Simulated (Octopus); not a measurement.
HfS in Octopus: convergence with k mesh

Input of the first run (k mesh 1 × 1 × 1); the others differ in this setting and in those tied to it:

File inp:

```
CalculationMode = gs
UnitsOutput = eV_Angstrom
PeriodicDimensions = 3
ExperimentalFeatures = yes
PseudopotentialSet = pseudodojo_pbe
%Species
 "Hf" | species_pseudo | hubbard_l | 2 | hubbard_u | 6.2*eV
%
XSFCoordinates = "crystal.xsf"
%Spacing
 0.16925980*angstrom | 0.16925980*angstrom | 0.17146180*angstrom
%
DerivativesOrder = 8
%KPointsGrid
 1 | 1 | 1
%
KPointsUseSymmetries = yes
XCFunctional = gga_x_pbe + gga_c_pbe
DFTULevel = dft_u_empirical
AOTruncation = ao_box
SmearingFunction = fermi_dirac
Smearing = 0.05*eV
ExtraStates = 8
Eigensolver = chebyshev_filter
ConvRelDens = 1e-6
MaximumIter = 120
%Output
 occ_matrices
%
```

File crystal.xsf:

```
CRYSTAL
PRIMVEC
    6.3970933118      0.0000000000      0.0000000000
   -3.1985466559      5.5400453183      0.0000000000
    0.0000000000      0.0000000000      6.4803167811
PRIMCOORD
2 1
Hf      0.0000000000      0.0000000000      0.0000000000
S       3.1985466562      1.8466817726      3.2401583906
```

Potentials or basis: pseudodojo_pbe (PseudoDojo 0.5, PBE).

Run with:

```bash
$ OMP_NUM_THREADS=1 octopus > out.log  # reads inp and crystal.xsf
```

The cell comes from a database or a generator and needn't be the stable form of this composition.

Hardware: 1 thread of Arm Neoverse V1, with other jobs on the host.

```
   k mesh  energy less the tightest run, at zero smearing (meV/atom)  gap on the mesh (eV)  SCF cycles  CPU time (s)  peak memory (GiB)
1 × 1 × 1                                                    2157.17                 4.685          14           5.1               0.05
3 × 3 × 2                                                      86.38                 0.000          18            34               0.11
4 × 4 × 4                                                      26.72                 0.000          13            51               0.16
5 × 5 × 5                                                      -4.69                     -          13            64               0.19
7 × 7 × 6                                                       2.07                 0.000          15           150               0.35
8 × 8 × 7                                                       1.57                 0.000          13           170               0.43
9 × 9 × 8                                                       0.00                 0.000          13           240               0.62
```

Not settled before the last step: the energy (to 1 meV/atom). Meshes of other sizes hit other points, so gaps and Fermi surfaces needn't settle smoothly. The tightest run that finished is the yardstick and may itself not be fully converged.

Caveat, for the tightest run too: U acts on the potentials' truncated atomic orbitals, so values differ from other programs' at the same U, and they weren't checked against one; U without spin polarisation on a metal has little footing. Spin-orbit coupling is left out, which matters for the levels of Hf.
